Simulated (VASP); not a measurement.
**YbP under changes of volume**

One of the cells (21.814 Å³/atom); the others are scaled copies at fixed shape and fractional positions:

```
Yb P
1.0
     0.00000    2.79413    2.79413
     2.79413    0.00000    2.79413
     2.79413    2.79413    0.00000
Yb P
1 1
Direct
  0.50000 0.50000 0.50000
  0.00000 0.00000 0.00000
```

```yaml
Program: VASP 6.6.1
Functional: PBE
Potentials_or_basis: VASP PAW PBE potentials, release 64 (Yb, P)
Cutoff: 520 eV
k_mesh: 8 × 8 × 8
Occupations: fermi-dirac, width 0.05 eV
Spin: collinear spin, ferromagnetic start
Starting_moments: "[1.0, 0.0] μB"
```

```csv
volume (Å³/atom),energy over the lowest point (meV/atom),pressure (GPa)
20.103,?,?
20.531,28.14,5.9
20.959,14.76,4.1
21.814,1.06,1.1
22.242,0.00,-0.3
22.670,2.34,-1.5
```

Problem. What does the run at 20.103 Å³/atom give?

Solution. Energy over the lowest point 46.50 meV/atom; pressure 7.8 GPa.

Worked out: A Birch-Murnaghan fit of order 3 (a polynomial in V^(-2/3)) to the other rows has its minimum at 22.16 Å³/atom with B0 = V·E''(V) = 67 GPa and B' = 3.7. It gives 46.44 meV/atom at 20.103 Å³/atom, against the run's 46.50, and -dE/dV = 7.8 GPa, against 7.8.

Energies are extrapolated to zero smearing.

Caveats: without U or exact exchange the f levels are misplaced, which can close gaps and shift moments and volumes.

Cost: 6 timed runs behind this (PBE equation of state; inputs of 2 atoms) took 3.1 to 4.6 min of wall time each (median 4 min), on one MPI rank of Intel Xeon Platinum 8488C (Sapphire Rapids). Launch command: `mpirun -np 1 vasp_std > vasp.out`. The hosts were shared, so the times are rough.
